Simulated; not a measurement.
Here is a calculation.

File input.yaml:

```yaml
crystal:
  lattice:
    - [3.184, 0.0, 0.0]
    - [0.0, 3.184, 0.0]
    - [0.0, 0.0, 3.184]
  atoms:
    - { symbol: Ru, position: [0.5, 0.5, 0.5] }
    - { symbol: Nb, position: [0.0, 0.0, 0.0] }
hamiltonian:
  xc: pbe
  pseudopotentials: { kind: paw }
kpoints:
  mp_grid: { grid: [8, 8, 8] }
scf:
  occupations: { method: gaussian, width: 0.014 }
output:
  forces: true
  stress: true
  eigenvalues: true
```

Potentials or basis: built-in PAW.

Run with:

```sh
$ dft run input.yaml --threads 2 --pin off --max-ram 5632MiB --backend cpu --events-out ev --progress --plain --runs-dir out
```

Q: Estimate the band gap on the k mesh.

A: None (metal or under the smearing width).

Q: Predict the pressure.

A: -2.2 GPa.

Timing: the PBE single point behind this (2 atoms in its input) took 0.73 s (wall time) on 2 threads of Arm Neoverse V2, with a peak memory of 0.29 GiB. The host was shared with other jobs. The program was a development build.
